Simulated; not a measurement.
**WS2: the effect of target pressure**

WS2, a slab with vacuum:

```
W S
1.0
     3.18352    0.00000    0.00000
    -1.59176    2.75701    0.00000
     0.00000    0.00000   16.95058
W S
1 2
Direct
  0.00000 0.00000 0.00000
  0.33333 0.66667 0.09200
  0.33333 0.66667 0.90800
```

Alike in all runs:

```yaml
Program: an electronic-structure code
Task: relaxation of cell and atoms
Functional: PBEsol
Potentials_or_basis: built-in PAW
Cutoff: "420 eV (not typed: the program's choice for these potentials)"
k_mesh: 10 × 10 × 2
Occupations: fermi-dirac, width 0.05 eV
Spin: no spin polarisation
```

Each run relaxes the cell or the atoms first.

**Question.** One run gave: relaxed volume 17.97 Å³/atom; gap on the mesh 1.20 eV. Which target pressure did it use?
A. 20 GPa
B. 5 GPa
C. 10 GPa
D. 0 GPa
E. 30 GPa

**Answer.** B.

```csv
target pressure,relaxed volume (Å³/atom),gap on the mesh (eV)
0 GPa,48.43,2.24
2 GPa,18.92,1.42
5 GPa,17.97,1.20
10 GPa,17.04,0.98
20 GPa,15.88,0.70
30 GPa,15.07,0.50
```

Caveats: the plane-wave basis is chosen anew once the cell has moved, so the energies of steps on either side of that aren't comparable; spin-orbit coupling is left out, which moves the levels of the heavy elements; the PAW data sets come from PBE, with cores solved anew for the run's functional, which leaves a small shift of forces and pressure; the volume moved by over 15 % (some runs).

A k mesh can miss the band edges.

Timing: 6 timed runs behind this (PBEsol cell relaxation; inputs of 3 atoms) took 15 to 87 s of wall time each (median 81 s), on 2 threads of Intel Xeon Platinum 8375C (Ice Lake). Launch command: `dft run input.yaml --threads 2 --pin off --max-ram 5632MiB --backend cpu --events-out ev --progress --plain --runs-dir out`. The hosts were shared, so the times are rough. The program was a development build.
